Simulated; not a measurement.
# YbInCu4 (F-43m): equation of state

An exercise on one series of results from a longer session: the logs are not shown, and one member is left open.

Method: DFT PBE, scalar-relativistic, plane waves, PAW.

## The structure to begin with

The structure is cubic, space group F-43m (No. 216). The conventional cell has a = 7.251 Å, b = 7.251 Å, c = 7.251 Å, α = 90.00°, β = 90.00°, γ = 90.00°. Around Yb (site symmetry -43m) lie 12 Cu at 3.01 Å and 4 In at 3.14 Å. In (site symmetry -43m) is surrounded by 12 Cu at 3.00 Å and 4 Yb at 3.14 Å. Cu (site symmetry 3m) is surrounded by 6 Cu at 2.55 to 2.57 Å.

Structure file:

```cif
data_structure
_symmetry_space_group_name_H-M 'F-43m'
_symmetry_Int_Tables_number 216
_cell_length_a 7.2506
_cell_length_b 7.2506
_cell_length_c 7.2506
_cell_angle_alpha 90.000
_cell_angle_beta 90.000
_cell_angle_gamma 90.000
_cell_volume 381.18
loop_
_atom_site_label
_atom_site_type_symbol
_atom_site_symmetry_multiplicity
_atom_site_Wyckoff_symbol
_atom_site_fract_x
_atom_site_fract_y
_atom_site_fract_z
_atom_site_occupancy
Yb1 Yb 4 d 0.25000 0.25000 0.75000 1
In1 In 4 a 0.00000 0.00000 0.00000 1
Cu1 Cu 16 e 0.12544 0.37456 0.12544 1
```

This cell comes from an earlier session at PBE: 15.882 Å³/atom at 0.01 GPa, on a 10×10×10 mesh.

Volume factors to run: 0.980, 1.020, 0.960, 1.040.

The first run:

File input.yaml:

```yaml
crystal:
  lattice:
    - [0.0, 3.6009846141, 3.6009846141]
    - [3.6009846141, 0.0, 3.6009846141]
    - [3.6009846141, 3.6009846141, 0.0]
  atoms:
    - { symbol: Yb, position: [0.25, 0.25, 0.25] }
    - { symbol: In, position: [0.0, 0.0, 0.0] }
    - { symbol: Cu, position: [0.6254425396, 0.6254425396, 0.6254425396] }
    - { symbol: Cu, position: [0.1236723811, 0.6254425396, 0.6254425396] }
    - { symbol: Cu, position: [0.6254425396, 0.6254425396, 0.1236723811] }
    - { symbol: Cu, position: [0.6254425396, 0.1236723811, 0.6254425396] }
basis:
  ecutwfc: 420
  ecutrho_ratio: 4
kpoints:
  mp_grid: { grid: [10, 10, 10] }
hamiltonian:
  xc: pbe
scf:
  occupations: { method: gaussian, width: 0.05 }
output:
  forces: true
  stress: true
  eigenvalues: true
relax:
  f_tol: 0.01
  max_steps: 40
```

Command:

```console
$ dft run input.yaml --threads 2 --pin off --max-ram 5120MiB --backend cpu --events-out ev --progress --plain --runs-dir out
```

Steps of the session up to this table: At 0.980 of the relaxed volume; Volume × 1.020; At 0.960 of the relaxed volume; Scaling the volume by 1.040.

One table of the session follows, with a row left open; its other results are not shown here.

It belongs to the step «Energy and pressure against volume». 

```
volume (Å³/atom)  energy (meV/atom)  pressure (GPa)
          15.247               8.07            4.22
          15.565                  ?               ?
          15.882               0.00            0.01
          16.200               1.75           -1.75
          16.518               6.78           -3.31
```

Estimate the missing values for volume (Å³/atom) = 15.565.

Worked estimate for «energy (meV/atom)». A straight line through the neighbours (15.247, 8.07) and (15.882, 0.00) gives 8.07 + (0.00 − 8.07) × (15.565 − 15.247) / (15.882 − 15.247) = 4.03; a parabola fitted to 3 rows on both sides gives 2.10.

As computed: energy (meV/atom): 1.95; pressure (GPa): 1.99. In «energy (meV/atom)» the line misses by +2.08 and the parabola by +0.15.

Caveats from the session: Warnings in the runs' records: stress scf threshold loose.

Wall time of the runs with 6 atoms in the input, where recorded: PBE relaxation (4 runs), 17 to 20 s each; PBE single point, 67 s. They ran on 2 threads of Intel Xeon 6975P-C (Granite Rapids). Each time covers all that its run computed. The hosts were shared, and the program was a development build.
